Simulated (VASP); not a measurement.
The system is ZnO.

```
CELL_PARAMETERS angstrom
-0.07796 2.16006 2.18026
2.15978 -0.11036 2.21267
2.12371 2.15640 -0.07429
ATOMIC_POSITIONS crystal
Zn 0.98459 0.01686 0.97811
O 0.51541 0.48314 0.52189
```

The cell comes from a database or a generator and needn't be the stable form of this composition.

The cell isn't the ideal one: all atoms moved at random, sigma 0.1 Å a component, cell strained at random, sigma 0.03.

- Program: VASP 6.6.1
- Task: relaxation of cell and atoms
- Functional: LDA
- Potentials or basis: VASP PAW LDA potentials, release 64 (Zn, O)
- Cutoff: 600 eV
- k mesh: 10 × 10 × 10
- Occupations: gaussian, width 0.05 eV
- Spin: no spin polarisation

At the start: pressure -19.1 GPa; volume 10.77 Å³/atom.

Task: Where does the relaxation end?

Result: Over 19 steps the energy falls by 118.1 meV/atom and the volume is 9.40 Å³/atom (-12.7 %); space group Fm-3m (No. 225, to 0.05 Å).

The path:
```
step  energy change (eV)  largest force (eV/Å)  pressure (GPa)  volume (Å³)
   1              0.0000                0.1366          -19.07        21.53
   2             -0.1463                0.5864           15.90        17.77
   3             -0.1937                0.4418            1.28        18.88
   4             -0.2182                0.2016            0.95        18.83
   5             -0.2236                0.0881            1.25        18.79
   6             -0.2275                0.0735           -1.40        19.00
   7             -0.2277                0.0710           -2.14        19.06
   8             -0.2307                0.0788           -1.60        18.99
   9             -0.2343                0.0779           -0.33        18.85
  10             -0.2345                0.0690            0.27        18.79
  11             -0.2345                0.0719            0.11        18.80
  12             -0.2353                0.0515            0.09        18.80
  13             -0.2359                0.0194            0.14        18.79
  14             -0.2359                0.0202            0.16        18.79
  15             -0.2361                0.0150           -0.15        18.82
  16             -0.2361                0.0122           -0.31        18.83
  17             -0.2361                0.0066           -0.61        18.86
  18             -0.2361                0.0108           -0.35        18.84
  19             -0.2362                0.0051           -0.01        18.81
```

Final structure:
```
CELL_PARAMETERS angstrom
0.00132 2.10946 2.11163
2.11096 -0.00316 2.11062
2.11206 2.10891 0.00067
ATOMIC_POSITIONS crystal
Zn 0.99974 0.00021 0.00019
O 0.50026 0.49979 0.49981
```

Timing: the LDA cell relaxation behind this (2 atoms in its input) took 9.6 min of wall time on one MPI rank of Intel Xeon 6975P-C (Granite Rapids). The command was `mpirun -np 1 vasp_std > vasp.out`. The host was shared with other jobs.
